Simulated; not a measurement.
All numbers below come from an electronic-structure code, DFT PBE, scalar-relativistic, plane waves, PAW. Settings: cutoff 420 eV, Γ-centred meshes spaced at most about 0.3 Å⁻¹, and about 0.25 Å⁻¹ or finer for metals (2π included), Gaussian smearing. No spin polarisation.

Temperature and zero-point effects are left out.

Two relaxed structures of Ba2ZnP2:

A.

```
Ba Zn P
1.0
     4.37322    0.00000    0.00000
    -2.18661    3.78732    0.00000
     0.00000    0.00000    9.52910
Ba Zn P
2 1 2
Direct
  0.00000 0.00000 0.00497
  0.66667 0.33333 0.62931
  0.33333 0.66667 0.28617
  0.66667 0.33333 0.27066
  0.33333 0.66667 0.80890
```

B.

```
Ba Zn P
1.0
     6.71201    0.00000    0.00000
     0.00000    6.71201    0.00000
     0.00000    0.00000    6.46441
Ba Zn P
4 2 4
Direct
  0.78191 0.78191 0.50000
  0.21809 0.21809 0.50000
  0.78191 0.21809 0.00000
  0.21809 0.78191 0.00000
  0.50000 0.50000 0.75000
  0.50000 0.50000 0.25000
  0.29481 0.29481 0.00000
  0.70519 0.70519 0.00000
  0.29481 0.70519 0.50000
  0.70519 0.29481 0.50000
```

**Question.** Which is lower in energy, and by how much?

**Answer.** B is lower, by 102 meV/atom. A has space group P3m1 (No. 156), 31.6 Å³/atom and no gap on its mesh; B has space group P4_2/mcm (No. 132), 29.1 Å³/atom and a gap of 0.47 eV. Counting P atoms around Ba and Zn (those within 1.25 times the shortest such distance or 1.15 times the sum of covalent radii; a plus sign parts nearer from farther groups; a slash parts the counts of unlike sites), A has Ba 3+1/3+3, Zn 3 and B has Ba 6, Zn 4. The denser one is the lower, and pressure would at first widen the difference. In A, Ba on its first site is surrounded by 3 P at 3.14 Å, 3 P at 3.58 Å and 3 Zn at 3.68 Å; around Zn lie 3 P at 2.53 Å and 3 Ba at 3.68 Å; P on its first site has 3 Zn at 2.53 Å and 4 Ba at 3.42–3.58 Å; 2 more sites not described. In B, Ba is surrounded by 2 Zn at 3.13 Å and 6 P at 3.31–3.48 Å; Zn is surrounded by 4 P at 2.53 Å, 4 Ba at 3.13 Å and 2 Zn at 3.23 Å; P has 2 Zn at 2.53 Å and 6 Ba at 3.31–3.48 Å. Both come from invented guesses. The lowest form computed isn't among them: it has space group Ibam (No. 72), 28.8 Å³/atom, is reached from a cell as deposited in COD and lies 54 meV/atom below the best shown.

Kohn–Sham gaps at this level usually fall short of measured ones. Cells relaxed within their symmetry can be saddle points. Some structure types and database cells were kept out of the candidates from the start, so a known form may be missing.
